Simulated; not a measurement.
Theory: DFT PBE, scalar-relativistic, plane waves, PAW. Settings: cutoff 420 eV, Γ-centred meshes spaced at most about 0.3 Å⁻¹, and about 0.25 Å⁻¹ or finer for metals (2π included), Gaussian smearing. No spin polarisation.

These are static total energies at zero pressure.

Compare these two cells of BCl, each relaxed at this level.

1.

```xyz
2
Lattice="3.1097 0.0000 0.0000 -1.5548 2.6930 0.0000 0.0000 0.0000 3.8708" Properties=species:S:1:pos:R:3 pbc="T T T"
B     0.0000    0.0000    0.0000
Cl    0.0000    0.0000    1.9354
```

2.

```xyz
2
Lattice="0.0000 2.9293 2.9293 2.9293 0.0000 2.9293 2.9293 2.9293 0.0000" Properties=species:S:1:pos:R:3 pbc="T T T"
B     0.0000    0.0000    0.0000
Cl    4.3939    4.3939    4.3939
```

Task: Which form is favoured at zero pressure, and by what margin per atom?

Result: Cell 1 is lower, by 194 meV/atom. Cell 1 has space group P6/mmm (No. 191), 16.2 Å³/atom and no gap on its mesh; cell 2 has the zinc blende type, space group F-43m (No. 216), 25.1 Å³/atom and a gap of 1.22 eV. Counting Cl atoms around B (those within 1.25 times the shortest such distance or 1.15 times the sum of covalent radii; the shortest distance is added where it is long for a bond), cell 1 has B 2 and cell 2 has B 4 from 2.5 Å. Even the lower one lies +1.39 eV/atom against the reference forms of the elements (uncorrected), so neither is stable at this level. Both come from invented guesses. The lowest form computed isn't among them: it has space group P4_2/nmc (No. 137), 29.3 Å³/atom, is reached from a cell as deposited in COD and lies 1.78 eV/atom below the best shown.

Weakly bound directions are ill-defined at this level, which has no dispersion term (P6/mmm), and this can change margins and order among such cells. Kohn–Sham gaps at this level usually fall short of measured ones. Cells relaxed within their symmetry can be saddle points. Some candidate types were left out of the draw beforehand, so a known form may be missing.
